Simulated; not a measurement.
# ScAl: how settings move the results

An exercise on one series of results from a longer session: the logs are not shown, and one member is left open.

Computed with an electronic-structure code (DFT PBE, scalar-relativistic, plane waves, PAW for the base; runs at other levels say so in their headings and inputs, unless a step's input says otherwise).

**The starting structure**

Symmetry: Pm-3m, No. 221, cubic system. The conventional cell has a = 3.370 Å, b = 3.370 Å, c = 3.370 Å, α = 90.00°, β = 90.00°, γ = 90.00°. Around Sc (site symmetry m-3m) lie 8 Al at 2.92 Å. Al (site symmetry m-3m) is surrounded by 8 Sc at 2.92 Å.

Structure file:

```
CELL_PARAMETERS angstrom
3.37035 0.00000 0.00000
0.00000 3.37035 0.00000
0.00000 0.00000 3.37035
ATOMIC_POSITIONS crystal
Sc 0.50000 0.50000 0.50000
Al 0.00000 0.00000 0.00000
```

The structure comes from the Materials Project (structure only); it is used as listed.

Set-up of the first run:

The input, input.yaml:

```yaml
crystal:
  lattice:
    - [3.37034897, 0.0, 0.0]
    - [0.0, 3.37034897, 0.0]
    - [0.0, 0.0, 3.37034897]
  atoms:
    - { symbol: Sc, position: [0.5, 0.5, 0.5] }
    - { symbol: Al, position: [0.0, 0.0, 0.0] }
basis:
  ecutwfc: 420
kpoints:
  mp_grid: { grid: [6, 6, 6] }
hamiltonian:
  xc: pbe
scf:
  occupations: { method: gaussian, width: 0.1 }
output:
  forces: true
  stress: true
  eigenvalues: true
```

Run with:

```bash
> dft run input.yaml --threads 1 --pin off --max-ram 2560MiB --backend cpu --events-out ev --progress --plain --runs-dir out
```

Steps of the session up to this table: Probe: one point at the start; Base run on a denser mesh; Relaxation, functional: LDA; Relaxing with functional PBEsol; Relaxation, functional: PBE; Relaxing with functional r2SCAN.

One table of the session follows, with a row left open; its other results are not shown here.

It belongs to the step «The sweep of the functional of a full relaxation side by side». 

```
functional  a (Å)  volume (Å³/atom)
       LDA  3.308             18.09
    PBEsol      ?                 ?
       PBE  3.379             19.29
    r2SCAN  3.369             19.12
```

Q: Estimate the row for PBEsol from the others.

The run gave: a (Å): 3.344; volume (Å³/atom): 18.70. In the column «a (Å)» it lies between LDA (3.308) and r2SCAN (3.369).

Wall times with 2 atoms in the input, where recorded: PBE single point (2 runs), 0.59 to 2 s each; PBE cell relaxation, 8.2 s; LDA cell relaxation, 11 s; PBEsol cell relaxation, 12 s; r2SCAN cell relaxation, 14 s. They ran on one thread of Arm Neoverse V2 or Intel Xeon at 2.7 GHz. This isn't a like-for-like benchmark. The hosts were shared, so the times are rough. The program was a development build.
